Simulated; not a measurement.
# Ti (P6_3/mmc): notebook

One crystal, Ti, is run at these levels: PBEsol; tasks: relaxation of cell and atoms.

Program: an electronic-structure code. These are calculated values, not measurements. Logs are shortened: lines on timing, memory, paths and dates and some standing lists are left out, and cuts for length are marked.

### Step 1. The structure

It takes space group P6_3/mmc (No. 194, hexagonal). The conventional cell has a = 2.950 Å, b = 2.950 Å, c = 4.680 Å, α = 90.00°, β = 90.00°, γ = 120.00°. Around Ti (site symmetry -6m2) lie 12 Ti at 2.89 to 2.95 Å.

### Step 2. Relaxation of cell and atoms, PBEsol, target pressure 10 GPa, at which the enthalpy is minimised

input.yaml

```yaml
crystal:
  lattice:
    - [2.95, 0.0, 0.0]
    - [-1.475, 2.5547749412, 0.0]
    - [0.0, 0.0, 4.68]
  atoms:
    - { symbol: Ti, position: [0.6666666667, 0.3333333333, 0.75] }
    - { symbol: Ti, position: [0.3333333333, 0.6666666667, 0.25] }
hamiltonian:
  xc: pbesol
  pseudopotentials: { kind: paw }
kpoints:
  mp_grid: { grid: [10, 10, 6] }
scf:
  occupations: { method: fermi_dirac, width: 0.05 }
output:
  forces: true
  stress: true
  eigenvalues: true
  write_density: true
  write_potential: true
  elf: true
  volumetric_format: npy
relax:
  f_tol: 0.01
  max_steps: 40
  cell: { stress_tol: 0.05, p_target: 10.0 }
```

Potentials or basis: built-in PAW.

Command:

```sh
$ dft run input.yaml --threads 2 --pin off --max-ram 5632MiB --backend cpu --events-out ev --progress --plain --runs-dir out
```

Output:

```text
Warning: RAYON_NUM_THREADS=2 ignored (pool sized by the plan → 2); use --threads N
Engine: dft, aarch64-unknown-linux-gnu
Pseudopotentials: kind: paw
Pseudopotential: Ti, paw, valence charge 12, recommended cutoff 420 eV (normal), Ti.paw
Functional definition: PBEsol
  exchange = pbesol_x
  correlation = pbesol_c
Crystal: 2 atoms, lattice volume = 35.271 Å³
Basis set: ecut = 420 eV, 687 PW (Γ), exchange–correlation on 40×40×64 points (8 copies of the dense FFT grid, shifted against one another)
Bands: 16, of which v1, the nominal top of the filled ones, is band 12 counted from 1 (11 counted from 0)
Symmetry: 24 space group operations
Space group: P63/mmc (ITA 194), of the structure as read, at distance tolerance 3.3e-5 Å
k-points: 56 of 600
Non-local potential: Ti, projectors of the file, l = 0: 3, l = 1: 2, l = 2: 3, l = 3: 1
PAW form: soft (Blöchl's): semilocal exchange-correlation on the pseudo side does not see the compensation charge
PAW frozen core: Ti, regenerated for the run's functional, and the local potential with it (the file was generated under x = pbe(κ = 0.804, μ = 0.2195149727645171), c = pbe(β = 0.06672455060314922))
PAW one-centre angular grid: Ti, 590 points (default); XC on 64 Gauss nodes
Initial density: superposition of atomic densities (neutral atoms: chi_scale 0, normalization atom), corrected by the library's trained network
Initial wavefunctions: pseudopotential atomic-orbital guess
Functional: x = pbesol(κ = 0.804, μ = 0.12345679012345678), c = pbesol(β = 0.046)
SCF iter   1: F=—  HF=-4947.771867 eV  |F-HF|=—  |Δ(HF+E_count)|=         —  Δρ=8.30e-3  dr2=1.87e-2  ethr=1.77e-3  ⟨swp⟩=4.1  Hψ=3664  notcnv=0
preconditioner: auto → none  [metal: Δε(μ)=0.011 eV  Ē_g=2.822 eV  σ=0.050 eV  W_gap=0.06  n_scr=8 (ndim 8)  ℏωp=17.7 eV  f_vac=0.000  D(μ)=2.35/eV (n_scr^D=22)  sad-step TF]
SCF iter   2: F=—  HF=-4947.766575 eV  |F-HF|=—  |Δ(HF+E_count)|=   5.29e-3  Δρ=3.65e-3  dr2=3.77e-3  ethr=7.78e-5  ⟨swp⟩=2.2  Hψ=1608  notcnv=0
SCF iter   3: F=—  HF=-4947.765558 eV  |F-HF|=—  |Δ(HF+E_count)|=   1.02e-3  Δρ=3.25e-4  dr2=1.17e-5  ethr=1.57e-5  ⟨swp⟩=2.9  Hψ=1719  notcnv=0
SCF iter   4: F=—  HF=-4947.765553 eV  |F-HF|=—  |Δ(HF+E_count)|=   5.02e-6  Δρ=3.90e-5  dr2=1.56e-7  ethr=4.86e-8  ⟨swp⟩=2.0  Hψ=1500  notcnv=0
iter 5 did not close the SCF: its close was put off for the readings that it lacked (scf_convergence_deferred on its scf_iter line)
SCF iter   5: F=-4947.765553 eV  HF=-4947.765553 eV  |F-HF|=1.89e-8  |Δ(HF+E_count)|=   2.54e-7  Δρ=9.05e-6  dr2=2.28e-8  ethr=6.52e-10  ⟨swp⟩=2.3  Hψ=1554  notcnv=0
SCF iter   6: F=-4947.765553 eV  HF=-4947.765553 eV  |F-HF|=1.11e-10  |Δ(HF+E_count)|=   8.04e-9  Δρ=1.08e-6  dr2=2.00e-10  ethr=9.51e-11  ⟨swp⟩=3.6  Hψ=4342  notcnv=0
SCF 1 converged in 6 iterations: F = -4947.765553 eV  dr2 = 2.00e-10
relax step   1: F+E_penalty+E_count = -4947.76555335 eV  Δ(F+E_penalty+E_count) = +0.000e0 eV  max|allowed force component| = 5.291e-17 eV/Å  Δτ_max = 0.0000 Å  P = -5.705 GPa  Ω = 35.271 Å³  (6 SCF iters, dr2 threshold 1.00e-7 eV, accepted)
Crystal: 2 atoms, lattice volume = 30.375 Å³
Basis set: ecut = 420 eV, 603 PW (Γ), exchange–correlation on 40×40×64 points (8 copies of the dense FFT grid, shifted against one another)
Initial density: handed on by an earlier stage of this run
Initial wavefunctions: those handed on with the density
iter 1 solved again at ethr=2.92e-5 eV; its pass at ethr=3.10e-3 eV (dr2=7.02e-3 eV) is discarded
SCF iter   1: F=—  HF=-4947.677824 eV  |F-HF|=—  |Δ(HF+E_count)|=         —  Δρ=5.14e-3  dr2=7.26e-3  ethr=2.92e-5  ⟨swp⟩=1.0  Hψ=6028  notcnv=0
preconditioner: auto → none  [metal: Δε(μ)=0.111 eV  Ē_g=3.199 eV  σ=0.050 eV  W_gap=0.42  n_scr=8 (ndim 8)  ℏωp=19.1 eV  f_vac=0.000  D(μ)=2.08/eV (n_scr^D=22)]
SCF iter   2: F=—  HF=-4947.678205 eV  |F-HF|=—  |Δ(HF+E_count)|=   3.80e-4  Δρ=1.80e-3  dr2=4.04e-4  ethr=2.92e-5  ⟨swp⟩=2.1  Hψ=1373  notcnv=0
SCF iter   3: F=—  HF=-4947.679088 eV  |F-HF|=—  |Δ(HF+E_count)|=   8.83e-4  Δρ=4.48e-4  dr2=2.20e-5  ethr=1.68e-6  ⟨swp⟩=2.1  Hψ=1350  notcnv=0
SCF iter   4: F=—  HF=-4947.679167 eV  |F-HF|=—  |Δ(HF+E_count)|=   7.91e-5  Δρ=5.60e-5  dr2=8.19e-7  ethr=9.16e-8  ⟨swp⟩=2.9  Hψ=1661  notcnv=0
iter 5 did not close the SCF: its close was put off for the readings that it lacked (scf_convergence_deferred on its scf_iter line)
SCF iter   5: F=-4947.679166 eV  HF=-4947.679167 eV  |F-HF|=1.00e-8  |Δ(HF+E_count)|=   1.48e-7  Δρ=8.47e-6  dr2=1.31e-8  ethr=3.41e-9  ⟨swp⟩=1.9  Hψ=1079  notcnv=0
SCF iter   6: F=-4947.679166 eV  HF=-4947.679166 eV  |F-HF|=2.36e-11  |Δ(HF+E_count)|=   5.71e-9  Δρ=6.62e-7  dr2=3.01e-11  ethr=5.44e-11  ⟨swp⟩=3.7  Hψ=4210  notcnv=0
SCF 2 converged in 6 iterations: F = -4947.679166 eV  dr2 = 3.01e-11
relax step   2: F+E_penalty+E_count = -4947.67916650 eV  Δ(F+E_penalty+E_count) = +8.639e-2 eV  max|allowed force component| = 2.961e-16 eV/Å  Δτ_max = 0.0000 Å  P = +13.435 GPa  Ω = 30.375 Å³  energy of the carried Pulay correction = +3.000e-4 eV  (6 SCF iters, dr2 threshold 2.00e-7 eV, accepted)
Crystal: 2 atoms, lattice volume = 31.151 Å³
[... 64 lines left out ...]
iter 5 did not close the SCF: its close was put off for the readings that it lacked (scf_convergence_deferred on its scf_iter line)
SCF iter   5: F=-4947.728651 eV  HF=-4947.728651 eV  |F-HF|=0.00e0  |Δ(HF+E_count)|=  2.73e-12  Δρ=2.90e-8  dr2=1.40e-13  ethr=1.00e-12  ⟨swp⟩=1.0  Hψ=896  notcnv=0
SCF iter   6: F=-4947.728651 eV  HF=-4947.728651 eV  |F-HF|=0.00e0  |Δ(HF+E_count)|=    0.00e0  Δρ=4.10e-9  dr2=3.83e-15  ethr=1.00e-12  ⟨swp⟩=2.1  Hψ=2694  notcnv=0
SCF 7 converged in 6 iterations: F = -4947.728651 eV  dr2 = 3.83e-15
relax step   7: F+E_penalty+E_count = -4947.72865082 eV  Δ(F+E_penalty+E_count) = -5.212e-4 eV  max|allowed force component| = 3.423e-16 eV/Å  Δτ_max = 0.0000 Å  P = +9.999 GPa  Ω = 31.056 Å³  energy of the carried Pulay correction = -6.580e-7 eV  (6 SCF iters, accepted)
iter 1 solved again at ethr=1.01e-9 eV; its pass at ethr=3.10e-3 eV (dr2=2.41e-7 eV) is discarded
SCF iter   1: F=—  HF=-4947.728675 eV  |F-HF|=—  |Δ(HF+E_count)|=         —  Δρ=9.29e-7  dr2=1.09e-10  ethr=1.01e-9  ⟨swp⟩=3.0  Hψ=6351  notcnv=0
SCF iter   2: F=—  HF=-4947.728650 eV  |F-HF|=—  |Δ(HF+E_count)|=   2.47e-5  Δρ=5.98e-7  dr2=5.21e-11  ethr=1.00e-12  ⟨swp⟩=2.0  Hψ=1600  notcnv=0
iter 3 did not close the SCF: its close was put off for the readings that it lacked (scf_convergence_deferred on its scf_iter line)
SCF iter   3: F=-4947.728650 eV  HF=-4947.728650 eV  |F-HF|=8.19e-12  |Δ(HF+E_count)|=  1.27e-11  Δρ=3.57e-7  dr2=1.70e-11  ethr=1.00e-12  ⟨swp⟩=1.0  Hψ=896  notcnv=0
iter 4 did not close the SCF: its close was put off for the readings that it lacked (scf_convergence_deferred on its scf_iter line)
SCF iter   4: F=-4947.728650 eV  HF=-4947.728650 eV  |F-HF|=0.00e0  |Δ(HF+E_count)|=  7.28e-12  Δρ=1.30e-7  dr2=2.03e-12  ethr=1.00e-12  ⟨swp⟩=1.0  Hψ=896  notcnv=0
iter 5 did not close the SCF: its close was put off for the readings that it lacked (scf_convergence_deferred on its scf_iter line)
SCF iter   5: F=-4947.728650 eV  HF=-4947.728650 eV  |F-HF|=1.82e-12  |Δ(HF+E_count)|=  1.82e-12  Δρ=5.23e-8  dr2=3.52e-13  ethr=1.00e-12  ⟨swp⟩=1.0  Hψ=896  notcnv=0
iter 6 did not close the SCF: its close was put off for the readings that it lacked (scf_convergence_deferred on its scf_iter line)
SCF iter   6: F=-4947.728650 eV  HF=-4947.728650 eV  |F-HF|=9.09e-13  |Δ(HF+E_count)|=    0.00e0  Δρ=2.87e-8  dr2=1.06e-13  ethr=1.00e-12  ⟨swp⟩=1.0  Hψ=896  notcnv=0
SCF iter   7: F=-4947.728650 eV  HF=-4947.728650 eV  |F-HF|=0.00e0  |Δ(HF+E_count)|=  1.82e-12  Δρ=1.87e-8  dr2=4.51e-14  ethr=1.00e-12  ⟨swp⟩=2.0  Hψ=2613  notcnv=0
SCF 8 converged in 7 iterations: F = -4947.728650 eV  dr2 = 4.51e-14
relax step   8: F+E_penalty+E_count = -4947.72865033 eV  Δ(F+E_penalty+E_count) = +4.879e-7 eV  max|allowed force component| = 3.608e-16 eV/Å  Δτ_max = 0.0000 Å  P = +9.999 GPa  Ω = 31.056 Å³  stress off target by 1.03e-3 GPa  SCF on the basis re-selected at this cell (its energy is not comparable with the rows above)  (7 SCF iters)
basis re-selected at this cell: Δ(F+E_penalty+E_count) = +4.879e-7 eV, ΔP = +0.000 GPa vs the last step (what re-selecting the basis moved, of the pressure what is left beyond the Pulay correction that the steps carried, after the strain that the cell walked since its last selection, with what the two solves' SCF thresholds leave and, on support functions, any second-order correction that the steps lacked; it is no measure of the basis error at this ecutwfc). This SCF's stress stands 1.03e-3 GPa from its target on what of the cell is left free (relax.cell.stress_tol is 5.00e-2 GPa) and its largest allowed force component is 3.61e-16 eV/Å (relax.f_tol is 1.00e-2 eV/Å): within both
SCF converged after 7 iterations
Free energy (F): -4947.728650 eV
Harris-Foulkes:  -4947.728650 eV  (|F-HF|=0.00e0)
Internal energy: -4947.711408 eV  (E = F + TS)
E sigma→0 (E₀):  -4947.720029 eV
Entropy (-TS):   -0.017242 eV (-8.621 meV/atom)
Fermi energy:    15.099735 eV
--- Per-component energies (eV) ---
  E_band       = -268.491164
  E_kinetic    = 550.527402
  E_local      = -1502.820073  (includes V_loc(G=0)·N_el)
  E_nonlocal   = 19.286541
  E_hartree    = 626.272555
  E_xc         = -195.292473
  E_vxc        = -245.537677  (∫ρ·V_xc dr)
  E_paw        = -2045.876222  (= ΣΔE_a)
  E_vpaw       = -342.492740  (= ΣTr[D̂ρ^β])
  E_aug_tail   = 0.000273  (compensation charges beyond the density's cutoff)
  E_ewald      = -2400.088180
  E_core_change = 0.278769  (= ΣΔE_core)
  E_smearing   = -0.017242  (= −TS)
  E_closure    = 0.000000  (closes the sum)
  Σ components = -4947.728650   (vs F -4947.728650, Δ=0.00e0)
--- Forces (eV/Å), atoms counted from 1 ---
  atom   1  Ti     0.00000000    -0.00000000     0.00000000
  atom   2  Ti     0.00000000     0.00000000    -0.00000000
  max |Σ_I F_I| component: 2.22e-16 eV/Å
--- Stress (GPa, compression-positive) ---
        9.999732       0.000000       0.000000
       -0.000000       9.999732       0.000000
        0.000000       0.000000       9.998973
  P = ⅓ Tr σ = 9.9995 GPa (99.995 kbar)
--- Band table (eV; the first three rows and the last of 56) ---
  k-point 0: bands = ["-41.2941", "-41.0711", "-18.1628", "-17.2423", "-17.2423", "-17.1254", "-17.0972", "-17.0972", "8.6924", "12.1276", "15.9328", "15.9328", "16.1061", "16.2558", "16.5321", "16.5321"]
  k-point 1: bands = ["-41.2794", "-41.0863", "-18.0965", "-17.2327", "-17.2327", "-17.1985", "-17.1070", "-17.1070", "8.9526", "12.0540", "15.8157", "15.8187", "15.8187", "15.9560", "16.3840", "16.3840"]
  k-point 2: bands = ["-41.2392", "-41.1277", "-17.9134", "-17.3953", "-17.2062", "-17.2062", "-17.1337", "-17.1337", "9.6814", "11.6289", "15.2144", "15.5803", "15.7273", "15.7273", "16.0770", "16.0770"]
  k-point 55: bands = ["-41.0553", "-41.0553", "-17.9111", "-17.9111", "-17.6114", "-17.6114", "-17.2688", "-17.2688", "13.3749", "13.3749", "14.1742", "14.1742", "14.9384", "14.9384", "16.9675", "16.9675"]
--- Relaxed structure (6 steps of the walk, 6 accepted, 2 SCFs on fresh bases) ---
  F+E_penalty+E_count = -4947.72865033 eV   max|allowed force component| = 3.608e-16 eV/Å   (the final SCF, on the basis selected at the relaxed cell)
  cell:  # Å, volume = 31.0558 Å³
    - [2.83171332842558, -2.296371882943736e-34, 0.0]
    - [-1.41585666421279, 2.45233567865154, -3.995336921243449e-18]
    - [0.0, -7.318913494105295e-18, 4.47211731446073]
  atoms:
    - { symbol: Ti, position: [0.6666666666666666, 0.3333333333333333, 0.7499999999999999] }
    - { symbol: Ti, position: [0.3333333333333333, 0.6666666666666666, 0.24999999999999997] }
```

It took 6.5 s on 2 threads of Arm Neoverse V2, shared host; peak memory 0.33 GiB.

What came out:

* Free energy: -4947.7287 eV
* Relaxed volume: 15.53 Å³/atom
* Relaxed cell: a = 2.832 Å, b = 2.832 Å, c = 4.472 Å, α = 90.00°, β = 90.00°, γ = 120.00°
* Space group after relaxing (to 0.05 Å): P6_3/mmc (No. 194)
* Energy change on relaxing (the enthalpy is what falls): +18.5 meV/atom
* Ionic steps: 8
* Pressure after relaxing: 10.0 GPa
* Band gap on the k mesh: none (metal or under the smearing width)

Step by step:
```csv
step,energy change (eV),largest force (eV/Å),volume (Å³)
1,0.0000,0.0000,35.27
2,0.0864,0.0000,30.37
3,0.0308,0.0000,31.15
4,0.0365,0.0000,31.06
5,0.0370,0.0000,31.05
6,0.0374,0.0000,31.05
7,0.0369,0.0000,31.06
8,0.0369,0.0000,31.06
```

Final structure:
```
CELL_PARAMETERS angstrom
2.83171 0.00000 0.00000
-1.41586 2.45234 0.00000
0.00000 0.00000 4.47212
ATOMIC_POSITIONS crystal
Ti 0.66667 0.33333 0.75000
Ti 0.33333 0.66667 0.25000
```

Levels at points of the mesh, in eV from the Fermi level:
```csv
k point,band 10,band 11,band 12,band 13,band 14,band 15
"(0.00, 0.00, 0.00)",-2.97,0.83,0.83,1.01,1.16,1.43
"(0.00, 0.00, -0.50)",-4.40,0.11,0.11,0.72,0.72,0.72
"(0.00, -0.50, 0.00)",-2.48,-2.16,-0.49,0.47,0.75,1.37
"(0.00, -0.50, -0.50)",-2.86,-0.95,-0.95,1.67,1.67,1.95
```

Caveat: the plane-wave basis is chosen anew once the cell has moved, so the energies of steps on either side of that aren't comparable; the PAW data sets come from PBE, with cores solved anew for the run's functional, which leaves a small shift of forces and pressure.

### Step 3. Relaxation of cell and atoms, PBEsol, target pressure 20 GPa, at which the enthalpy is minimised

Changes to input.yaml since step 2:

```diff
@@ -26,2 +26,2 @@
   max_steps: 40
-  cell: { stress_tol: 0.05, p_target: 10.0 }
+  cell: { stress_tol: 0.05, p_target: 20.0 }
```

Potentials or basis: built-in PAW.

Command:

```sh
$ dft run input.yaml --threads 2 --pin off --max-ram 5632MiB --backend cpu --events-out ev --progress --plain --runs-dir out
```

It took 5 s on 2 threads of Arm Neoverse V2, shared host; peak memory 0.33 GiB.

The run converged. Its results:

```yaml
Free_energy: -4947.5610 eV
Relaxed_volume: 14.62 Å³/atom
Relaxed_cell: a = 2.772 Å, b = 2.772 Å, c = 4.394 Å, α = 90.00°, β = 90.00°, γ = 120.00°
Space_group_after_relaxing_to_0.05_Å: P6_3/mmc (No. 194)
Energy_change_on_relaxing_the_enthalpy_is_what_falls: +102.3 meV/atom
Ionic_steps: 6
Pressure_after_relaxing: 20.0 GPa
Band_gap_on_the_k_mesh: none (metal or under the smearing width)
```

Step by step:
```
step  energy change (eV)  largest force (eV/Å)  volume (Å³)
   1              0.0000                0.0000        35.27
   2              0.0862                0.0000        30.38
   3              0.2355                0.0000        29.00
   4              0.2025                0.0000        29.25
   5              0.2038                0.0000        29.24
   6              0.2045                0.0000        29.24
```

Final structure:
```
Ti
1.0
     2.77204    0.00000    0.00000
    -1.38602    2.40066    0.00000
     0.00000    0.00000    4.39419
Ti
2
Direct
  0.66667 0.33333 0.75000
  0.33333 0.66667 0.25000
```

Levels at points of the mesh, in eV from the Fermi level:
```tsv
k point	band 9	band 10	band 11	band 12	band 13	band 14	band 15	band 16
(0.00, 0.00, 0.00)	-6.50	-3.14	0.86	0.86	1.01	1.36	1.50	1.50
(0.00, 0.00, -0.50)	-4.42	-4.42	0.09	0.09	0.74	0.74	0.74	0.74
(0.00, -0.50, 0.00)	-2.74	-2.56	-2.36	-0.36	0.49	0.80	1.46	4.17
(0.00, -0.50, -0.50)	-3.05	-3.05	-1.07	-1.07	1.90	1.90	2.08	2.08
```

Caveat: the volume moved by over 15 %; the plane-wave basis is chosen anew once the cell has moved, so the energies of steps on either side of that aren't comparable; the PAW data sets come from PBE, with cores solved anew for the run's functional, which leaves a small shift of forces and pressure.

### Step 4. Relaxation of cell and atoms, PBEsol, target pressure 30 GPa, at which the enthalpy is minimised

Changes to input.yaml since step 3:

```diff
@@ -19,6 +19,2 @@
   eigenvalues: true
-  write_density: true
-  write_potential: true
-  elf: true
-  volumetric_format: npy
 relax:
@@ -26,2 +22,2 @@
   max_steps: 40
-  cell: { stress_tol: 0.05, p_target: 20.0 }
+  cell: { stress_tol: 0.05, p_target: 30.0 }
```

Command:

```sh
$ dft run input.yaml --threads 2 --pin off --max-ram 5632MiB --backend cpu --events-out ev --progress --plain --runs-dir out
```

It took 5.4 s on 2 threads of Arm Neoverse V2, shared host; peak memory 0.33 GiB.

It converged, with:

* Free energy: -4947.3361 eV
* Relaxed volume: 13.90 Å³/atom
* Relaxed cell: a = 2.721 Å, b = 2.721 Å, c = 4.333 Å, α = 90.00°, β = 90.00°, γ = 120.00°
* Space group after relaxing (to 0.05 Å): P6_3/mmc (No. 194)
* Energy change on relaxing (the enthalpy is what falls): +214.7 meV/atom
* Ionic steps: 7
* Pressure after relaxing: 30.0 GPa
* Band gap on the k mesh: none (metal or under the smearing width)

The path:
```
step  energy change (eV)  largest force (eV/Å)  volume (Å³)
   1              0.0000                0.0000        35.27
   2              0.0873                0.0000        30.36
   3              0.5630                0.0000        27.13
   4              0.4168                0.0000        27.85
   5              0.4277                0.0000        27.80
   6              0.4283                0.0000        27.79
   7              0.4295                0.0000        27.79
```

Final structure:
```yaml
crystal:
  lattice:
    - [2.72149, 0.00000, 0.00000]
    - [-1.36074, 2.35688, 0.00000]
    - [0.00000, 0.00000, 4.33297]
  atoms:
    - { symbol: Ti, position: [0.66667, 0.33333, 0.75000] }
    - { symbol: Ti, position: [0.33333, 0.66667, 0.25000] }
```

Levels at points of the mesh, in eV from the Fermi level:
| k point | band 8 | band 9 | band 10 | band 11 | band 12 | band 13 | band 14 | band 15 | band 16 |
| --- | --- | --- | --- | --- | --- | --- | --- | --- | --- |
| (0.00, 0.00, 0.00) | -31.84 | -6.55 | -3.28 | 0.87 | 0.87 | 1.01 | 1.54 | 1.56 | 1.56 |
| (0.00, 0.00, -0.50) | -31.94 | -4.42 | -4.42 | 0.06 | 0.06 | 0.76 | 0.76 | 0.76 | 0.76 |
| (0.00, -0.50, 0.00) | -31.98 | -2.94 | -2.62 | -2.53 | -0.22 | 0.50 | 0.83 | 1.52 | 4.44 |
| (0.00, -0.50, -0.50) | -32.16 | -3.21 | -3.21 | -1.17 | -1.17 | 2.12 | 2.12 | 2.20 | 2.20 |

Caveat: the volume moved by over 15 %; the plane-wave basis is chosen anew once the cell has moved, so the energies of steps on either side of that aren't comparable; the PAW data sets come from PBE, with cores solved anew for the run's functional, which leaves a small shift of forces and pressure.

### Step 5. The runs side by side

```csv
cell,target pressure (GPa),gap on the mesh (eV),pressure (GPa)
relaxed to 10 GPa,10,none,10.0
relaxed to 20 GPa,20,none,20.0
relaxed to 30 GPa,30,none,30.0
```

Alike in all rows: task relaxation of cell and atoms; level PBEsol; potentials or basis built-in PAW; no spin polarisation; k mesh 10 × 10 × 6; cutoff (eV) 420; smearing fermi-dirac 0.05 eV.

Caveats: the plane-wave basis is chosen anew once the cell has moved, so the energies of steps on either side of that aren't comparable; the PAW data sets come from PBE, with cores solved anew for the run's functional, which leaves a small shift of forces and pressure; the volume moved by over 15 % (some runs).

Total energies depend on the potentials used, so only differences within one code and one set of settings carry meaning.
